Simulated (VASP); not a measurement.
Zr:

```
Zr
1.0
    -1.81000    1.81000    1.81000
     1.81000   -1.81000    1.81000
     1.81000    1.81000   -1.81000
Zr
1
Direct
  0.00000 0.00000 0.00000
```

This isn't the form of Zr at room conditions, which is hcp.

* Program: VASP 6.6.1
* Task: relaxation of cell and atoms
* Functional: PBEsol
* Dispersion: D3
* Potentials or basis: VASP PAW PBE potentials, release 64 (Zr_sv)
* Cutoff: 600 eV
* k mesh: 10 × 10 × 10
* Occupations: fermi-dirac, width 0.05 eV
* Spin: no spin polarisation

At the start: pressure -9.8 GPa; volume 23.72 Å³/atom.

Task: How do energy, volume and symmetry change on relaxing?

Result: Over 3 steps the energy falls by 96.7 meV/atom and the volume is 20.88 Å³/atom (-12.0 %); space group Im-3m (No. 229, to 0.05 Å).

The path:
```csv
step,energy change (eV),largest force (eV/Å),pressure (GPa),volume (Å³)
1,0.0000,0.0000,-9.78,23.72
2,-0.0443,0.0000,10.11,19.09
3,-0.0967,0.0000,-0.02,20.88
```

Final structure:
```
Zr
1.0
    -1.73481    1.73481    1.73481
     1.73481   -1.73481    1.73481
     1.73481    1.73481   -1.73481
Zr
1
Cartesian
  0.0000 0.0000 0.0000
```

Caveat: the PAW data sets were made with another functional, which shifts forces and pressure a little; pairwise dispersion overbinds metals, which lowers pressure and volume.

Timing: the PBEsol+D3 cell relaxation behind this took 2 min on one MPI rank of Intel Xeon Platinum 8175M (Skylake/Cascade Lake). Command: `mpirun -np 1 vasp_std > vasp.out`. The host was shared with other jobs, which can slow a run.
